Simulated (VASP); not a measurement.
# SiO2 (Cristobalite) (P4_12_12) in VASP: further runs

The runs below take SiO2 (Cristobalite) through single point, with LDA.

Program: VASP 6.6.1. These are calculated values, not measurements. Logs are shortened: lines on timing, memory, paths and dates and some standing lists are left out, and cuts for length are marked.

### 1 The undisturbed crystal

The structure is tetragonal, space group P4_12_12 (No. 92). The conventional cell has a = 4.982 Å, b = 4.982 Å, c = 6.963 Å, α = 90.00°, β = 90.00°, γ = 90.00°. Si (site symmetry 2) has 4 O at 1.60 to 1.61 Å as nearest neighbours. O (site symmetry 1) has 2 Si at 1.60 to 1.61 Å as nearest neighbours.

### 2 Single point, LDA

Input file INCAR:

```
  PREC = Accurate
  ENCUT = 400
  EDIFF = 1E-7
  ISMEAR = 0
  SIGMA = 0.05
  LREAL = F
  LASPH = T
  NELM = 100
  ALGO = Normal
  ISIF = 2
  LWAVE = F
  LCHARG = F
  GGA = CA
  ADDGRID = F
```

Input file KPOINTS:

```
regular mesh
0
Gamma
  5 5 4
```

Input file POSCAR:

```
SiO2
1.0
    4.9820000000      0.0000000000      0.0000000000
    0.0000000000      4.9820000000      0.0000000000
    0.0000000000      0.0000000000      6.9630000000
Si O
4 8
Direct
    0.8162370000      0.1987920000      0.7572000000
    0.7005220000      0.7109030000      0.5028880000
    0.2071490000      0.8124350000      0.2540460000
    0.2793880000      0.3013810000      0.0012930000
    0.1062280000      0.2356920000      0.8285720000
    0.2457680000      0.6138920000      0.0467340000
    0.9023310000      0.7890350000      0.3380620000
    0.7338070000      0.3990410000      0.5768160000
    0.6104800000      0.2399460000      0.9270160000
    0.7397700000      0.8992420000      0.6859670000
    0.3953390000      0.7429820000      0.4416650000
    0.2330260000      0.0997750000      0.1726810000
```

Potentials or basis: VASP PAW LDA potentials, release 64 (Si, O).

On the command line:

```bash
$ cat potpaw_LDA.64/Si/POTCAR potpaw_LDA.64/O/POTCAR > POTCAR
$ mpirun -np 1 vasp_std > vasp.out
```

OUTCAR:

```text
PREC = Accurate
   ENCUT = 400
   EDIFF = 1E-7
   ISMEAR = 0
   LREAL = F
   LASPH = T
   NELM = 100
   ISIF = 2
   GGA = CA

 Found     51 irreducible k-points:

 Following reciprocal coordinates:
            Coordinates               Weight
  0.000000  0.000000  0.000000      1.000000
  0.200000  0.000000  0.000000      2.000000
  0.000000  0.200000  0.000000      2.000000
  0.400000  0.000000  0.000000      2.000000
  0.000000  0.400000  0.000000      2.000000
  0.200000  0.200000  0.000000      2.000000
   k-points           NKPTS =     51   k-points in BZ     NKDIM =     51   number of bands    NBANDS=     39
   number of dos      NEDOS =    301   number of ions     NIONS =     12
   total plane-waves  NPLWV =  49152
   dimension x,y,z NGX =    32 NGY =   32 NGZ =   48
   dimension x,y,z NGXF=    64 NGYF=   64 NGZF=   96
   ions per type =               4   8
   NGX,Y,Z   is equivalent  to a cutoff of  10.68, 10.68, 11.46 a.u.
   NGXF,Y,Z  is equivalent  to a cutoff of  21.36, 21.36, 22.92 a.u.
 SYSTEM =  unknown system
   PREC   = accura    normal or accurate (medium, high low for compatibility)
   ISTART =      0    job   : 0-new  1-cont  2-samecut
   ICHARG =      2    charge: 1-file 2-atom 10-const
   ISPIN  =      1    spin polarized calculation?
   LNONCOLLINEAR =      F non collinear calculations
   LSORBIT =      F    spin-orbit coupling
   LASPH  =      T    aspherical Exc in radial PAW
   ENCUT  =  400.0 eV  29.40 Ry    5.42 a.u.   8.12  8.12 11.35*2*pi/ulx,y,z
   NELM   =    100;   NELMIN=  2; NELMDL= -5     # of ELM steps
   EDIFF  = 0.1E-06   stopping-criterion for ELM
   LREAL  =      F    real-space projection
   EDIFFG = 0.1E-05   stopping-criterion for IOM
   NSW    =      0    number of steps for IOM
   IBRION =     -1    ionic relax: 0-MD 1-quasi-New 2-CG
   NFREE  =      0    steps in history (QN), initial steepest desc. (CG)
   ISIF   =      2    stress and relaxation
   ISYM   =      2    0-nonsym 1-usesym 2-fastsym
   POTIM  = 0.5000    time-step for ionic-motion
   TEBEG  =    0.0;   TEEND  =   0.0 temperature during run
   PSTRESS=    0.0 pullay stress
   NELECT =      64.0000    total number of electrons
   NUPDOWN=      -1.0000    fix difference up-down
   EMIN   =  10.00;   EMAX   =-10.00  energy-range for DOS
   EFERMI =   0.00;   METHOD = LEGACY
   ISMEAR =     0;   SIGMA  =   0.05  broadening in eV -4-tet -1-fermi 0-gaus
   EFERMI_NEDOS =   21; number of points for ismear=-14 and -15
   IALGO  =     38    algorithm
   IMIX   =      4    mixing-type and parameters
     AMIX     =   0.40;   BMIX     =  1.00
     AMIX_MAG =   1.60;   BMIX_MAG =  1.00
  volume/ion in A,a.u.               =      14.40        97.19
  Fermi-wavevector in a.u.,A,eV,Ry     =   1.175620  2.221599 18.804365  1.382082
  Thomas-Fermi vector in A             =   2.311997
   LORBIT       =      0    0 simple, 1 ext, 2 COOP (PROOUT), +10 PAW based schemes
   GGA     = CA    functional components
   LHFCALC =     F    Hartree Fock is set to
   AEXX    =    0.0000 exact exchange contribution
   IVDW    =     0    specifies the selected vdW correction
   LEPSILON=     F    determine dielectric tensor
   LRPA    =     F    only Hartree local field effects (RPA)
 non-spin polarized calculation
 Gauss-broadening in eV      SIGMA  =   0.05
  energy-cutoff  :      400.00
  volume of cell :      172.82
 maximum number of plane-waves:      3166
   NGX = 17   NGY = 17   NGZ = 23

 number of electron      63.9999983 magnetization

 Free energy of the ion-electron system (eV)
  ---------------------------------------------------
  ext. energy  EPLUGINS =         0.00000000
  ---------------------------------------------------
  free energy    TOTEN  =      -102.54843024 eV

  energy without entropy =     -102.54843024  energy(sigma->0) =     -102.54843024

 E-fermi :   0.3188     XC(G=0):  -8.9656

 val. band max:        0.1025843538   @ k =   0.0000   0.0000   0.0000
 cond. band min:       5.1140437378   @ k =   0.0000   0.0000   0.0000
 fundamental gap:      5.0114593840
 Fermi energy:         0.3187937601

 k-point     1 :       0.0000    0.0000    0.0000
  band No.  band energies     occupation
      1     -19.6873      2.00000
      2     -18.9057      2.00000
      3     -18.5741      2.00000
      4     -17.5234      2.00000
      5     -17.4344      2.00000
      6     -17.2628      2.00000
      7     -16.5865      2.00000
      8     -16.4167      2.00000
      9      -9.8212      2.00000
     10      -7.8756      2.00000
     11      -7.5793      2.00000
     12      -6.1417      2.00000
     13      -5.9437      2.00000
     14      -5.8881      2.00000
     15      -5.3083      2.00000
     16      -4.9594      2.00000
     17      -3.4832      2.00000
     18      -3.3298      2.00000
     19      -3.1170      2.00000
     20      -2.7044      2.00000
     21      -2.6446      2.00000
     22      -2.3469      2.00000
     23      -2.0722      2.00000
     24      -1.9744      2.00000
     25      -1.8524      2.00000
     26      -1.4488      2.00000
     27      -1.3333      2.00000
     28      -1.2347      2.00000
     29      -0.9774      2.00000
     30      -0.2706      2.00000
     31      -0.0197      2.00000
     32       0.1026      2.00000
     33       5.1140      0.00000
     34       7.9558      0.00000
     35       8.2733      0.00000
     36       8.5506      0.00000
     37       8.6536      0.00000
     38       9.2063      0.00000
     39       9.7247      0.00000

 k-point     2 :       0.2000    0.0000    0.0000
  band No.  band energies     occupation
      1     -19.6292      2.00000
      2     -18.8642      2.00000
      3     -18.5820      2.00000
      4     -17.6640      2.00000
      5     -17.4325      2.00000
      6     -17.2589      2.00000
      7     -16.5868      2.00000
      8     -16.4569      2.00000
      9      -9.6120      2.00000
     10      -7.8232      2.00000
     11      -7.5996      2.00000
     12      -6.1974      2.00000
     13      -5.9585      2.00000
     14      -5.8165      2.00000
     15      -5.2371      2.00000
     16      -4.9774      2.00000
     17      -3.5987      2.00000
     18      -3.3444      2.00000
     19      -3.0776      2.00000
     20      -2.6490      2.00000
     21      -2.5942      2.00000
     22      -2.3376      2.00000
     23      -2.1623      2.00000
     24      -2.0624      2.00000
     25      -1.9012      2.00000
     26      -1.4577      2.00000
     27      -1.4198      2.00000
     28      -1.2209      2.00000
     29      -1.0164      2.00000
     30      -0.3446      2.00000
     31      -0.0837      2.00000
     32       0.0065      2.00000
     33       5.5016      0.00000
     34       8.0324      0.00000
     35       8.3092      0.00000
     36       8.5761      0.00000
     37       8.7625      0.00000
     38       9.2648      0.00000
     39       9.4939      0.00000

 k-point     3 :       0.0000    0.2000    0.0000
  band No.  band energies     occupation
      1     -19.6272      2.00000
      2     -18.9529      2.00000
      3     -18.5181      2.00000
      4     -17.5225      2.00000
      5     -17.4324      2.00000
      6     -17.3099      2.00000
      7     -16.7212      2.00000
      8     -16.3840      2.00000
      9      -9.6321      2.00000
     10      -8.0581      2.00000
     11      -7.3921      2.00000
     12      -6.1020      2.00000
     13      -5.9248      2.00000
     14      -5.8352      2.00000
     15      -5.3317      2.00000
     16      -5.0027      2.00000
     17      -3.6385      2.00000
     18      -3.2571      2.00000
     19      -3.0559      2.00000
     20      -2.7456      2.00000
     21      -2.5541      2.00000
     22      -2.4200      2.00000
     23      -2.1484      2.00000
     24      -1.9925      2.00000
     25      -1.7738      2.00000
     26      -1.5655      2.00000
     27      -1.3643      2.00000
     28      -1.1942      2.00000
     29      -0.9483      2.00000
     30      -0.4023      2.00000
     31      -0.1178      2.00000
     32       0.0384      2.00000
     33       5.5103      0.00000
     34       8.0245      0.00000
     35       8.3382      0.00000
     36       8.5623      0.00000
     37       8.7471      0.00000
     38       9.1597      0.00000
     39       9.4611      0.00000

 k-point     4 :       0.4000    0.0000    0.0000
  band No.  band energies     occupation
      1     -19.5139      2.00000
      2     -18.8530      2.00000
      3     -18.5214      2.00000
      4     -17.8752      2.00000
      5     -17.4953      2.00000
      6     -17.2443      2.00000
      7     -16.5900      2.00000
      8     -16.5096      2.00000
      9      -9.1498      2.00000
     10      -8.2074      2.00000
     11      -7.2156      2.00000
     12      -6.3619      2.00000
     13      -5.9265      2.00000
     14      -5.6968      2.00000
     15      -5.1925      2.00000
     16      -4.9440      2.00000
     17      -3.7214      2.00000
     18      -3.2786      2.00000
     19      -3.0152      2.00000
     20      -2.8178      2.00000
     21      -2.6310      2.00000
     22      -2.5060      2.00000
     23      -2.2242      2.00000
     24      -2.0946      2.00000
     25      -1.8543      2.00000
     26      -1.5323      2.00000
     27      -1.4846      2.00000
     28      -1.2993      2.00000
     29      -0.8704      2.00000
     30      -0.5052      2.00000
     31      -0.2404      2.00000
     32      -0.0964      2.00000
     33       6.3878      0.00000
     34       7.6416      0.00000
     35       8.4477      0.00000
     36       8.5864      0.00000
     37       8.9767      0.00000
     38       9.2924      0.00000
     39       9.5453      0.00000

 k-point     5 :       0.0000    0.4000    0.0000
  band No.  band energies     occupation
      1     -19.4974      2.00000
      2     -19.0594      2.00000
      3     -18.4177      2.00000
      4     -17.5283      2.00000
      5     -17.4248      2.00000
      6     -17.3691      2.00000
      7     -16.9294      2.00000
      8     -16.3605      2.00000
      9      -9.1902      2.00000
     10      -8.4779      2.00000
     11      -7.0692      2.00000
     12      -6.0946      2.00000
     13      -5.8676      2.00000
     14      -5.7155      2.00000
     15      -5.3156      2.00000
     16      -5.1261      2.00000
     17      -3.7039      2.00000
     18      -3.2719      2.00000
     19      -2.9740      2.00000
     20      -2.8005      2.00000
     21      -2.7130      2.00000
     22      -2.4076      2.00000
     23      -2.2776      2.00000
     24      -2.0452      2.00000
     25      -1.7310      2.00000
     26      -1.5567      2.00000
     27      -1.3659      2.00000
     28      -1.0558      2.00000
     29      -0.8629      2.00000
     30      -0.7728      2.00000
     31      -0.2336      2.00000
     32      -0.0661      2.00000
     33       6.4285      0.00000
     34       7.6709      0.00000
     35       8.3358      0.00000
     36       8.7080      0.00000
     37       8.9176      0.00000
     38       9.1274      0.00000
     39       9.4007      0.00000

 k-point     6 :       0.2000    0.2000    0.0000
  band No.  band energies     occupation
      1     -19.5702      2.00000
      2     -18.8840      2.00000
      3     -18.5579      2.00000
      4     -17.6311      2.00000
      5     -17.4566      2.00000
      6     -17.3174      2.00000
      7     -16.7190      2.00000
      8     -16.4104      2.00000
      9      -9.4297      2.00000
     10      -7.8667      2.00000
     11      -7.5608      2.00000
     12      -6.1929      2.00000
     13      -6.0529      2.00000
     14      -5.6344      2.00000
     15      -5.2024      2.00000
     16      -5.0027      2.00000
     17      -3.6161      2.00000
     18      -3.4119      2.00000
     19      -3.0656      2.00000
     20      -2.6772      2.00000
     21      -2.5263      2.00000
     22      -2.4852      2.00000
     23      -2.2393      2.00000
     24      -1.9928      2.00000
     25      -1.8922      2.00000
     26      -1.4979      2.00000
     27      -1.4008      2.00000
     28      -1.1564      2.00000
     29      -1.0788      2.00000
     30      -0.4537      2.00000
     31      -0.2009      2.00000
     32      -0.0011      2.00000
     33       5.8523      0.00000
     34       8.0215      0.00000
     35       8.3572      0.00000
     36       8.5250      0.00000
     37       8.8658      0.00000
     38       9.0605      0.00000
     39       9.6764      0.00000

 [... further k-points ...]
[... 5 lines left out ...]
  --------------------------------------------------------------------------------------
  -------------------------------------------------------------------------------------
  Total       -2.1151767     -3.4438495     -2.7091519      3.4958787     -0.1917460      4.2110430
  in kB      -19.6089069    -31.9264698    -25.1154003     32.4088105     -1.7775956     39.0387964
  external PRESSURE =     -25.5502590 kB  Pullay stress =       0.0000000 kB

 VOLUME and BASIS-vectors are now :
 -----------------------------------------------------------------------------
  energy-cutoff  :      400.00
  volume of cell :      172.82
      direct lattice vectors                 reciprocal lattice vectors
     4.982000000  0.000000000  0.000000000     0.200722601  0.000000000  0.000000000
     0.000000000  4.982000000  0.000000000     0.000000000  0.200722601  0.000000000
     0.000000000  0.000000000  6.963000000     0.000000000  0.000000000  0.143616257

 POSITION                                       TOTAL-FORCE (eV/Angst)
 -----------------------------------------------------------------------------------
      4.06649      0.99038      5.27238        -4.125420      0.003094     -2.363766
      3.49000      3.54172      3.50161         0.464738     -1.673634      2.118341
      1.03202      4.04755      1.76892        -0.639461     -3.380607     -0.180621
      1.39191      1.50148      0.00900         5.920943      0.681747      0.414882
      0.52923      1.17422      5.76935         0.066223     -0.718814     -2.382823
      1.22442      3.05841      0.32541        -0.225063      1.515909      3.320748
      4.49541      3.93097      2.35393         1.172020     -0.120697     -1.488775
      3.65583      1.98802      4.01637         0.744830      0.288477      0.082661
      3.04141      1.19541      6.45481        -3.008808      1.212542      2.281635
      3.68553      4.48002      4.77639         0.981005      0.237507      0.084499
      1.96958      3.70154      3.07531        -1.590189      0.302851     -2.323258
      1.16094      0.49708      1.20238         0.239181      1.651625      0.436477
 -----------------------------------------------------------------------------------
    total drift:                                0.002810     -0.002884     -0.000575

  FREE ENERGIE OF THE ION-ELECTRON SYSTEM (eV)
  ---------------------------------------------------
  free  energy   TOTEN  =      -102.5484302408 eV

  energy  without entropy=     -102.5484302408  energy(sigma->0) =     -102.54843024
```

It took 2.8 min on 1 thread of Intel Xeon Platinum 8488C (Sapphire Rapids), shared host; peak memory 0.28 GiB.

The run converged, but some of its settings lie outside the range that counts as converged, so its numbers aren't taken as properties of the crystal.

Results:

- Free energy: -102.5484 eV
- Largest force: 5.974 eV/Å
- Band gap on the k mesh: 5.01 eV, direct

Caveat: the cutoff is under 1.25 times the usual one of these potentials, so pressure, stress and relaxed cells hold a basis-set (Pulay) error; an odd mesh through Γ misses points on the zone boundary, where band edges often lie; the cell was measured hot, at 340 K.

### 3 Single point, LDA

Changes to INCAR since step 2:

```diff
@@ -1,3 +1,3 @@
   PREC = Accurate
-  ENCUT = 400
+  ENCUT = 460
   EDIFF = 1E-7
```

KPOINTS is that of step 2.

POSCAR is that of step 2.

Potentials or basis: VASP PAW LDA potentials, release 64 (Si, O).

On the command line:

```bash
$ cat potpaw_LDA.64/Si/POTCAR potpaw_LDA.64/O/POTCAR > POTCAR
$ mpirun -np 1 vasp_std > vasp.out
```

It took 3.3 min on 1 thread of Intel Xeon Platinum 8488C (Sapphire Rapids), shared host; peak memory 0.32 GiB.

The run converged, but some of its settings lie outside the range that counts as converged, so its numbers aren't taken as properties of the crystal.

What came out:

```yaml
Free_energy: -102.3881 eV
Pressure: 1.1 GPa
Largest_force: 5.977 eV/Å
Band_gap_on_the_k_mesh: 5.01 eV, direct
```

Caveat: the cutoff is under 1.25 times the usual one of these potentials, so pressure, stress and relaxed cells hold a basis-set (Pulay) error; an odd mesh through Γ misses points on the zone boundary, where band edges often lie; the cell was measured hot, at 340 K.

### 4 Single point, LDA

Changes to INCAR since step 3:

```diff
@@ -1,3 +1,3 @@
   PREC = Accurate
-  ENCUT = 460
+  ENCUT = 900
   EDIFF = 1E-7
```

Input file KPOINTS:

```
regular mesh
0
Gamma
  4 4 3
```

POSCAR is that of step 3.

On the command line:

```bash
$ cat potpaw_LDA.64/Si/POTCAR potpaw_LDA.64/O/POTCAR > POTCAR
$ mpirun -np 1 vasp_std > vasp.out
```

It took 6.2 min on 1 thread of Intel Xeon Platinum 8488C (Sapphire Rapids), shared host; peak memory 0.5 GiB.

These settings aren't checked as converged: the numbers below hold their error.

What came out:

| Item | Value |
| --- | --- |
| Free energy | -102.4506 eV |
| Pressure | 1.7 GPa |
| Largest force | 5.966 eV/Å |
| Band gap on the k mesh | 5.01 eV, direct |

Caveat: the cell was measured hot, at 340 K.

### 5 Single point, LDA

Changes to INCAR since step 4:

```diff
@@ -1,5 +1,5 @@
   PREC = Accurate
-  ENCUT = 900
+  ENCUT = 460
   EDIFF = 1E-7
-  ISMEAR = 0
+  ISMEAR = -5
   SIGMA = 0.05
```

Input file KPOINTS:

```
regular mesh
0
Gamma
  6 6 4
```

POSCAR is that of step 4.

On the command line:

```bash
$ cat potpaw_LDA.64/Si/POTCAR potpaw_LDA.64/O/POTCAR > POTCAR
$ mpirun -np 1 vasp_std > vasp.out
```

Run time: 5.3 min. Hardware: 1 thread of Intel Xeon Platinum 8488C (Sapphire Rapids), shared host; peak memory 0.39 GiB.

The run converged, but some of its settings lie outside the range that counts as converged, so its numbers aren't taken as properties of the crystal.

Results:

- Free energy: -102.3877 eV
- Pressure: 1.1 GPa
- Largest force: 5.977 eV/Å
- Band gap on the k mesh: 5.01 eV, direct

Caveat: the cutoff is under 1.25 times the usual one of these potentials, so pressure, stress and relaxed cells hold a basis-set (Pulay) error; the cell was measured hot, at 340 K.

### 6 Single point, LDA

Changes to INCAR since step 5:

```diff
@@ -1,5 +1,5 @@
-  PREC = Accurate
-  ENCUT = 460
+  PREC = Normal
+  ENCUT = 520
   EDIFF = 1E-7
-  ISMEAR = -5
+  ISMEAR = 0
   SIGMA = 0.05
```

KPOINTS is that of step 5.

POSCAR is that of step 5.

Potentials or basis: VASP PAW LDA potentials, release 64 (Si, O).

On the command line:

```bash
$ cat potpaw_LDA.64/Si/POTCAR potpaw_LDA.64/O/POTCAR > POTCAR
$ mpirun -np 1 vasp_std > vasp.out
```

It took 3.9 min on 1 thread of Intel Xeon Platinum 8488C (Sapphire Rapids), shared host; peak memory 0.4 GiB.

The run converged, but some of its settings lie outside the range that counts as converged, so its numbers aren't taken as properties of the crystal.

What came out:

```
Free energy            : -102.3566 eV
Pressure               : 1.6 GPa
Largest force          : 5.977 eV/Å
Band gap on the k mesh : 5.01 eV, direct
```

Caveat: the cell was measured hot, at 340 K.

### 7 For comparison

An earlier run on the cell as given: functional PBE; potentials or basis VASP PAW PBE potentials, release 64 (Si, O); cutoff 520 eV; k mesh 6 × 6 × 4; occupations fermi-dirac, width 0.05 eV; no spin polarisation.

* Pressure: 6.4 GPa
* Largest force: 0.405 eV/Å
* Band gap on the k mesh: 5.76 eV, direct
